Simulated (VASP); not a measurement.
# SiO2 (P3_121) in VASP: further runs

Runs on SiO2. Level: LDA. Tasks: equation of state.

All numbers are computed with VASP 6.6.1; they aren't measurements. Logs are shortened: lines on timing, memory, paths and dates and some standing lists are left out, and cuts for length are marked.

### Step 1. The crystal as given

Symmetry: P3_121, No. 152, trigonal system. The conventional cell has a = 4.860 Å, b = 4.860 Å, c = 5.361 Å, α = 90.00°, β = 90.00°, γ = 120.00°. Si (site symmetry 2) has 4 O at 1.61 Å as nearest neighbours. O (site symmetry 1) has 2 Si at 1.61 Å as nearest neighbours.

The cell comes from a database or a generator and needn't be the stable form of this composition.

### Step 2. Equation of state, LDA, 11.70 Å³/atom (a relaxed cell with its volume scaled by 0.96)

Input file INCAR:

```
PREC     = Accurate       # precision mode
ENCUT    = 520            # plane-wave cutoff, eV
EDIFF    = 1E-6           # SCF threshold, eV
ISMEAR   = 0              # smearing method
SIGMA    = 0.02           # smearing width, eV
LREAL    = F              # projectors in reciprocal space
LASPH    = T              # aspherical terms in the spheres
NELM     = 60             # most SCF steps
ALGO     = Fast           # electronic algorithm
ISIF     = 2              # what is computed and relaxed
LWAVE    = F              # write WAVECAR
LCHARG   = F              # write CHGCAR
GGA      = CA             # functional
KPAR     = 4
```

Input file KPOINTS:

```
regular mesh
0
Gamma
  6 6 4
```

Input file POSCAR:

```
SiO2                                    
1.0
    4.7939546457      0.0000000000     -0.0000000000
   -2.3969773229      4.1516865078      0.0000000000
   -0.0000000000     -0.0000000000      5.2885726214
  Si              O             
     3     6
Direct
     0.4634273637465278    0.0000000000000002    0.3333333332999970
     1.0000000000000000    0.4634273637465273    0.6666666667000030
     0.5365726362534721    0.5365726362534722    0.0000000000000000
     0.8671788620325954    0.5890405027743979    0.8892133728111178
     0.7218616407418026    0.1328211379674042    0.5558800394111119
     0.4109594972256022    0.2781383592581981    0.2225467061111145
     0.1328211379674047    0.7218616407418021    0.4441199605888885
     0.5890405027743982    0.8671788620325960    0.1107866271888825
     0.2781383592581974    0.4109594972256017    0.7774532938888852
```

Potentials or basis: VASP PAW LDA potentials, release 64 (Si, O).

Launch:

```sh
cat potpaw_LDA.64/Si/POTCAR potpaw_LDA.64/O/POTCAR > POTCAR
mpirun -np 4 vasp_std > vasp.out
```

OUTCAR:

```text
PREC = Accurate
   ENCUT = 520
   EDIFF = 1E-6
   ISMEAR = 0
   LREAL = F
   LASPH = T
   NELM = 60
   ISIF = 2
   GGA = CA

 ion  position               nearest neighbor table
   1  0.463  0.000  0.333-   6 1.59   7 1.59   5 1.59   8 1.59   3 2.99   3 2.99   2 2.99   2 2.99

   2  0.000  0.463  0.667-   9 1.59   5 1.59   4 1.59   7 1.59   3 2.99   3 2.99   1 2.99   1 2.99

   3  0.537  0.537  0.000-   4 1.59   8 1.59   9 1.59   6 1.59   2 2.99   2 2.99   1 2.99   1 2.99

   4  0.867  0.589  0.889-   3 1.59   2 1.59
   5  0.722  0.133  0.556-   2 1.59   1 1.59
   6  0.411  0.278  0.223-   1 1.59   3 1.59
   7  0.133  0.722  0.444-   1 1.59   2 1.59
   8  0.589  0.867  0.111-   3 1.59   1 1.59
   9  0.278  0.411  0.777-   2 1.59   3 1.59

  LATTYP: Found a hexagonal cell.
 ALAT       =     4.7939546457
 C/A-ratio  =     1.1031753557

  Lattice vectors:

 A1 = (   4.7939546457,   0.0000000000,   0.0000000000)
 A2 = (  -2.3969773229,   4.1516865078,   0.0000000000)
 A3 = (   0.0000000000,   0.0000000000,   5.2885726214)

Analysis of symmetry for initial positions (statically):
=====================================================================
 Subroutine PRICEL returns:
 Original cell was already a primitive cell.

 Routine SETGRP: Setting up the symmetry group for a
 hexagonal supercell.

 Subroutine GETGRP returns: Found  6 space group operations
 (whereof  2 operations were pure point group operations)
 out of a pool of 24 trial point group operations.

The static configuration has the point symmetry C_2 .
 The point group associated with its full space group is D_3 .

Analysis of symmetry for dynamics (positions and initial velocities):
=====================================================================
 Subroutine PRICEL returns:
 Original cell was already a primitive cell.

 Routine SETGRP: Setting up the symmetry group for a
 hexagonal supercell.

 Subroutine GETGRP returns: Found  6 space group operations
 (whereof  2 operations were pure point group operations)
 out of a pool of 24 trial point group operations.

The dynamic configuration has the point symmetry C_2 .
 The point group associated with its full space group is D_3 .

 Subroutine INISYM returns: Found  6 space group operations
 (whereof  2 operations are pure point group operations),
 and found     1 'primitive' translations

----------------------------------------------------------------------------------------

                                     Primitive cell

  volume of cell :     105.2584

  direct lattice vectors                    reciprocal lattice vectors
     4.793954646  0.000000000  0.000000000     0.208596049  0.120432985  0.000000000
    -2.396977323  4.151686508  0.000000000     0.000000000  0.240865971  0.000000000
     0.000000000  0.000000000  5.288572621     0.000000000  0.000000000  0.189086937

  length of vectors
     4.793954646  4.793954646  5.288572621     0.240865971  0.240865971  0.189086937

  position of ions in fractional coordinates (direct lattice)
     0.463427364  0.000000000  0.333333333
     0.000000000  0.463427364  0.666666667
     0.536572636  0.536572636  0.000000000
     0.867178862  0.589040503  0.889213373
     0.721861641  0.132821138  0.555880039
     0.410959497  0.278138359  0.222546706
     0.132821138  0.721861641  0.444119961
     0.589040503  0.867178862  0.110786627
     0.278138359  0.410959497  0.777453294

  ion indices of the primitive-cell ions
   primitive index   ion index
                 1           1
                 2           2
                 3           3
                 4           4
                 5           5
                 6           6
                 7           7
                 8           8
                 9           9

----------------------------------------------------------------------------------------

 KPOINTS: regular mesh

Automatic generation of k-mesh.
 Grid dimensions read from file:
 generate k-points for:    6    6    4

 Generating k-lattice:

  Cartesian coordinates                     Fractional coordinates (reciprocal lattice)
     0.034766008  0.020072164  0.000000000     0.166666667  0.000000000  0.000000000
     0.000000000  0.040144328  0.000000000     0.000000000  0.166666667  0.000000000
     0.000000000  0.000000000  0.047271734     0.000000000  0.000000000  0.250000000

  Length of vectors
     0.040144328  0.040144328  0.047271734

  Shift w.r.t. Gamma in fractional coordinates (k-lattice)
     0.000000000  0.000000000  0.000000000

 Subroutine IBZKPT returns following result:
 ===========================================

 Found     24 irreducible k-points:

 Following reciprocal coordinates:
            Coordinates               Weight
  0.000000  0.000000  0.000000      1.000000
  0.166667 -0.000000  0.000000      6.000000
  0.333333 -0.000000  0.000000      6.000000
  0.500000  0.000000  0.000000      3.000000
  0.166667  0.166667  0.000000      6.000000
  0.333333  0.166667  0.000000     12.000000
[... 16 lines left out ...]
  0.333333  0.166667  0.500000     12.000000
  0.333333  0.333333  0.500000      2.000000
   k-points           NKPTS =     24   k-points in BZ     NKDIM =     24   number of bands    NBANDS=     29
   number of dos      NEDOS =    301   number of ions     NIONS =      9
   total plane-waves  NPLWV =  51840
   dimension x,y,z NGX =    36 NGY =   36 NGZ =   40
   dimension x,y,z NGXF=    72 NGYF=   72 NGZF=   80
   ions per type =               3   6
   NGX,Y,Z   is equivalent  to a cutoff of  12.48, 12.48, 12.57 a.u.
   NGXF,Y,Z  is equivalent  to a cutoff of  24.97, 24.97, 25.15 a.u.
 SYSTEM =  unknown system
   PREC   = accura    normal or accurate (medium, high low for compatibility)
   ISTART =      0    job   : 0-new  1-cont  2-samecut
   ICHARG =      2    charge: 1-file 2-atom 10-const
   ISPIN  =      1    spin polarized calculation?
   LNONCOLLINEAR =      F non collinear calculations
   LSORBIT =      F    spin-orbit coupling
   LASPH  =      T    aspherical Exc in radial PAW
   ENCUT  =  520.0 eV  38.22 Ry    6.18 a.u.   8.91  8.91  9.83*2*pi/ulx,y,z
   NELM   =     60;   NELMIN=  2; NELMDL= -5     # of ELM steps
   EDIFF  = 0.1E-05   stopping-criterion for ELM
   LREAL  =      F    real-space projection
   EDIFFG = 0.1E-04   stopping-criterion for IOM
   NSW    =      0    number of steps for IOM
   IBRION =     -1    ionic relax: 0-MD 1-quasi-New 2-CG
   NFREE  =      0    steps in history (QN), initial steepest desc. (CG)
   ISIF   =      2    stress and relaxation
   ISYM   =      2    0-nonsym 1-usesym 2-fastsym
   POTIM  = 0.5000    time-step for ionic-motion
   TEBEG  =    0.0;   TEEND  =   0.0 temperature during run
   PSTRESS=    0.0 pullay stress
   NELECT =      48.0000    total number of electrons
   NUPDOWN=      -1.0000    fix difference up-down
   EMIN   =  10.00;   EMAX   =-10.00  energy-range for DOS
   EFERMI =   0.00;   METHOD = LEGACY
   ISMEAR =     0;   SIGMA  =   0.02  broadening in eV -4-tet -1-fermi 0-gaus
   EFERMI_NEDOS =   21; number of points for ismear=-14 and -15
   IALGO  =     68    algorithm
   IMIX   =      4    mixing-type and parameters
     AMIX     =   0.40;   BMIX     =  1.00
     AMIX_MAG =   1.60;   BMIX_MAG =  1.00
  volume/ion in A,a.u.               =      11.70        78.92
  Fermi-wavevector in a.u.,A,eV,Ry     =   1.260094  2.381232 21.603831  1.587837
  Thomas-Fermi vector in A             =   2.393621
   LORBIT       =      0    0 simple, 1 ext, 2 COOP (PROOUT), +10 PAW based schemes
   GGA     = CA    functional components
   LHFCALC =     F    Hartree Fock is set to
   AEXX    =    0.0000 exact exchange contribution
   IVDW    =     0    specifies the selected vdW correction
   LEPSILON=     F    determine dielectric tensor
   LRPA    =     F    only Hartree local field effects (RPA)
 non-spin polarized calculation
 RMM-DIIS sequential band-by-band and
 Gauss-broadening in eV      SIGMA  =   0.02
  energy-cutoff  :      520.00
  volume of cell :      105.26
 maximum number of plane-waves:      2869
   NGX = 17   NGY = 17   NGZ = 19

 number of electron      48.0000002 magnetization

 Free energy of the ion-electron system (eV)
  ---------------------------------------------------
  ext. energy  EPLUGINS =         0.00000000
  ---------------------------------------------------
  free energy    TOTEN  =       -77.77171380 eV

  energy without entropy =      -77.77171380  energy(sigma->0) =      -77.77171380

 E-fermi :   1.5896     XC(G=0): -10.1693

 val. band max:        1.4336210268   @ k =   0.3333   0.3333   0.0000
 cond. band min:       7.5593000224   @ k =   0.0000   0.0000   0.0000
 fundamental gap:      6.1256789955
 Fermi energy:         1.5895750039

 k-point     1 :       0.0000    0.0000    0.0000
  band No.  band energies     occupation
      1     -18.0290      2.00000
      2     -16.3219      2.00000
      3     -16.3219      2.00000
      4     -15.5774      2.00000
      5     -15.5715      2.00000
      6     -15.5715      2.00000
[... 21 lines left out ...]
     28      11.4334      0.00000
     29      11.4339      0.00000

 k-point     2 :       0.1667   -0.0000    0.0000
  band No.  band energies     occupation
      1     -17.9364      2.00000
      2     -16.4182      2.00000
      3     -16.3068      2.00000
      4     -15.6343      2.00000
      5     -15.5933      2.00000
      6     -15.5590      2.00000
[... 21 lines left out ...]
     28      11.3759      0.00000
     29      11.5309      0.00000

 k-point     3 :       0.3333   -0.0000    0.0000
  band No.  band energies     occupation
      1     -17.6873      2.00000
      2     -16.7010      2.00000
      3     -16.2747      2.00000
      4     -15.6828      2.00000
      5     -15.6275      2.00000
      6     -15.5825      2.00000
[... 638 lines left out ...]
      5     -15.6347      2.00000
      6     -15.6185      2.00000
[... 21 lines left out ...]
     28      11.4049      0.00000
     29      11.8217      0.00000

 k-point    24 :       0.3333    0.3333    0.5000
  band No.  band energies     occupation
      1     -17.3319      2.00000
      2     -16.6675      2.00000
      3     -16.6675      2.00000
      4     -15.7325      2.00000
      5     -15.6472      2.00000
      6     -15.6472      2.00000
[... 21 lines left out ...]
     28      11.6003      0.00000
     29      11.7106      0.00000

------------------------ aborting loop because EDIFF is reached ----------------------------------------

  FORCE on cell =-STRESS in cart. coord.  units (eV):
  Direction    XX          YY          ZZ          XY          YZ          ZX
  --------------------------------------------------------------------------------------
  -------------------------------------------------------------------------------------
  Total        6.0870537      6.0870537      6.2385453     -0.0000000     -0.0000000      0.0000000
  in kB       92.6532741     92.6532741     94.9591831     -0.0000000     -0.0000000      0.0000000
  external PRESSURE =      93.4219105 kB  Pullay stress =       0.0000000 kB

 VOLUME and BASIS-vectors are now :
 -----------------------------------------------------------------------------
  energy-cutoff  :      520.00
  volume of cell :      105.26
      direct lattice vectors                 reciprocal lattice vectors
     4.793954646  0.000000000  0.000000000     0.208596049  0.120432985  0.000000000
    -2.396977323  4.151686508  0.000000000     0.000000000  0.240865971  0.000000000
     0.000000000  0.000000000  5.288572621     0.000000000  0.000000000  0.189086937

 POSITION                                       TOTAL-FORCE (eV/Angst)
 -----------------------------------------------------------------------------------
      2.22165      0.00000      1.76286        -0.027710     -0.000000     -0.000000
     -1.11082      1.92401      3.52572         0.013855     -0.023998     -0.000000
      1.28615      2.22768      0.00000         0.013855      0.023998     -0.000000
      2.74530      2.44551      4.70267         0.283848      0.359674      0.271460
      3.14220      0.55143      2.93981         0.169563     -0.425656      0.271460
      1.30343      1.15474      1.17695        -0.453411      0.065982      0.271460
     -1.09355      2.99694      2.34876        -0.453411     -0.065982     -0.271460
      0.74523      3.60025      0.58590         0.169563      0.425656     -0.271460
      0.34832      1.70617      4.11162         0.283848     -0.359674     -0.271460
 -----------------------------------------------------------------------------------
    total drift:                               -0.000016     -0.000029     -0.000000

  FREE ENERGIE OF THE ION-ELECTRON SYSTEM (eV)
  ---------------------------------------------------
  free  energy   TOTEN  =       -77.7717138003 eV

  energy  without entropy=      -77.7717138003  energy(sigma->0) =      -77.77171380
```

Run time: 13 s. Hardware: 4 MPI ranks of Intel Xeon Platinum 8488C (Sapphire Rapids), shared host; peak memory 0.19 GiB.

What came out:

```yaml
Free_energy: -77.7717 eV
Pressure: 9.3 GPa
Largest_force: 0.533 eV/Å
Band_gap_on_the_k_mesh: 6.13 eV, indirect (least direct gap 6.43 eV)
```

### Step 3. Equation of state, LDA, 11.94 Å³/atom (a relaxed cell with its volume scaled by 0.98)

INCAR is that of step 2.

KPOINTS is that of step 2.

POSCAR, as its differences from that of step 2:

```diff
@@ -2,5 +2,5 @@
 1.0
-    4.7939546457      0.0000000000     -0.0000000000
-   -2.3969773229      4.1516865078      0.0000000000
-   -0.0000000000     -0.0000000000      5.2885726214
+    4.8270174466      0.0000000000     -0.0000000000
+   -2.4135087234      4.1803197333      0.0000000000
+   -0.0000000000     -0.0000000000      5.3250466886
   Si              O
```

Potentials or basis: VASP PAW LDA potentials, release 64 (Si, O).

Launch:

```sh
cat potpaw_LDA.64/Si/POTCAR potpaw_LDA.64/O/POTCAR > POTCAR
mpirun -np 4 vasp_std > vasp.out
```

Wall time 12 s (4 MPI ranks of Intel Xeon Platinum 8488C (Sapphire Rapids), shared host); peak memory 0.2 GiB.

The run converged. Its results:

| Quantity | Value |
| --- | --- |
| Free energy | -77.8702 eV |
| Pressure | 4.6 GPa |
| Largest force | 0.258 eV/Å |
| Band gap on the k mesh | 5.98 eV, indirect (least direct gap 6.28 eV) |

### Step 4. Equation of state, LDA, 12.18 Å³/atom

INCAR is that of step 3.

KPOINTS is that of step 3.

POSCAR, as its differences from that of step 3:

```diff
@@ -2,5 +2,5 @@
 1.0
-    4.8270174466      0.0000000000     -0.0000000000
-   -2.4135087234      4.1803197333      0.0000000000
-   -0.0000000000     -0.0000000000      5.3250466886
+    4.8596334188      0.0000000000     -0.0000000000
+   -2.4298167094      4.2085659938      0.0000000000
+   -0.0000000000     -0.0000000000      5.3610278253
   Si              O
```

Launch:

```sh
cat potpaw_LDA.64/Si/POTCAR potpaw_LDA.64/O/POTCAR > POTCAR
mpirun -np 4 vasp_std > vasp.out
```

It took 13 s on 4 MPI ranks of Intel Xeon Platinum 8488C (Sapphire Rapids), shared host; peak memory 0.2 GiB.

The run converged. Its results:

| Property | Result |
| --- | --- |
| Free energy | -77.9069 eV |
| Pressure | 0.3 GPa |
| Largest force | 0.006 eV/Å |
| Band gap on the k mesh | 5.83 eV, indirect (least direct gap 6.12 eV) |

### Step 5. Equation of state, LDA, 12.43 Å³/atom (a relaxed cell with its volume scaled by 1.02)

INCAR is that of step 4.

KPOINTS is that of step 4.

POSCAR, as its differences from that of step 4:

```diff
@@ -2,5 +2,5 @@
 1.0
-    4.8596334188      0.0000000000     -0.0000000000
-   -2.4298167094      4.2085659938      0.0000000000
-   -0.0000000000     -0.0000000000      5.3610278253
+    4.8918173595      0.0000000000     -0.0000000000
+   -2.4459086798      4.2364381040      0.0000000000
+   -0.0000000000     -0.0000000000      5.3965323555
   Si              O
```

Launch:

```sh
cat potpaw_LDA.64/Si/POTCAR potpaw_LDA.64/O/POTCAR > POTCAR
mpirun -np 4 vasp_std > vasp.out
```

Run time: 13 s. Hardware: 4 MPI ranks of Intel Xeon Platinum 8488C (Sapphire Rapids), shared host; peak memory 0.2 GiB.

The run converged. Its results:

```yaml
Free_energy: -77.8875 eV
Pressure: -3.6 GPa
Largest_force: 0.229 eV/Å
Band_gap_on_the_k_mesh: 5.68 eV, indirect (least direct gap 5.96 eV)
```

### Step 6. Equation of state, LDA, 12.67 Å³/atom (a relaxed cell with its volume scaled by 1.04)

INCAR is that of step 5.

KPOINTS is that of step 5.

POSCAR, as its differences from that of step 5:

```diff
@@ -2,5 +2,5 @@
 1.0
-    4.8918173595      0.0000000000     -0.0000000000
-   -2.4459086798      4.2364381040      0.0000000000
-   -0.0000000000     -0.0000000000      5.3965323555
+    4.9235832973      0.0000000000     -0.0000000000
+   -2.4617916487      4.2639482132      0.0000000000
+   -0.0000000000     -0.0000000000      5.4315757553
   Si              O
```

Potentials or basis: VASP PAW LDA potentials, release 64 (Si, O).

Launch:

```sh
cat potpaw_LDA.64/Si/POTCAR potpaw_LDA.64/O/POTCAR > POTCAR
mpirun -np 4 vasp_std > vasp.out
```

Run time: 17 s. Hardware: 4 MPI ranks of Intel Xeon Platinum 8488C (Sapphire Rapids), shared host; peak memory 0.21 GiB.

It converged, with:

| Property | Result |
| --- | --- |
| Free energy | -77.8176 eV |
| Pressure | -7.1 GPa |
| Largest force | 0.445 eV/Å |
| Band gap on the k mesh | 5.53 eV, indirect (least direct gap 5.80 eV) |

### Step 7. Equation of state, LDA

No new run: the results of the series are fitted here.

Results:

- Equilibrium volume: 12.22 Å³/atom
- Bulk modulus at fixed shape and positions: 202 GPa
- Pressure derivative of the bulk modulus: 4.0 (rough: it moves with the points fitted)

Energy against volume, from the lowest point:
```tsv
volume (Å³/atom)	energy (meV/atom)
11.695	15.02
11.939	4.08
12.183	0.00
12.426	2.15
12.670	9.92
```

Caveat: the cell was scaled at fixed shape and fractional positions, which overstates the stiffness of a crystal with free parameters, most of all of layers and chains.
